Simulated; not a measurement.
LaC2, DFT, PBEsol, PAW with the program's default frozen-core files, scalar-relativistic, run on 1 thread of Arm Neoverse V2 on a shared host.

The cell comes from COD entry 4124622, which wasn't checked; take it as a given geometry. The listed cell was then made from it by scaling, straining or moving an atom.

Command: `dft run input.yaml --threads 1 --pin off --max-ram 4096MiB --backend cpu --events-out ev --progress --plain --runs-dir out`

```yaml
crystal:
  lattice:
    - [-2.0055784217, 2.0055784217, 3.3504477345]
    - [2.0055784217, -2.0055784217, 3.3504477345]
    - [2.0055784217, 2.0055784217, -3.3504477345]
  atoms:
    - { symbol: La, position: [0.0, 0.0, 0.0] }
    - { symbol: C, position: [0.403, 0.403, 0.0] }
    - { symbol: C, position: [0.597, 0.597, 0.0] }
kpoints:
  mp_grid: { grid: [15, 15, 15] }
scf:
  occupations: { method: fermi_dirac, width: 0.05 }
hamiltonian:
  xc: pbesol
  pseudopotentials: { kind: paw }
output:
  forces: true
  stress: true
  eigenvalues: true
  efg: { contact_densities: true }
  write_density: true
  write_potential: true
  elf: true
  volumetric_format: npy
```

(1) How large is the problem that the program sets up?

(2) About how long does it take, and how much memory does it use?

(3) And the same cell and mesh by all-electron PAW (datasets made for this crystal), asked for forces, stress, eigenvalues, efg, on the same hardware?

Results:

(1) 288 irreducible k-points, 1047 plane waves at Γ, 14 bands.

(2) 15 s of wall time for 6 SCF iterations, with a peak of 0.52 GiB. Times on shared machines scatter by tens of per cent.

(3) 2.5 min, peak memory 2.8 GiB.
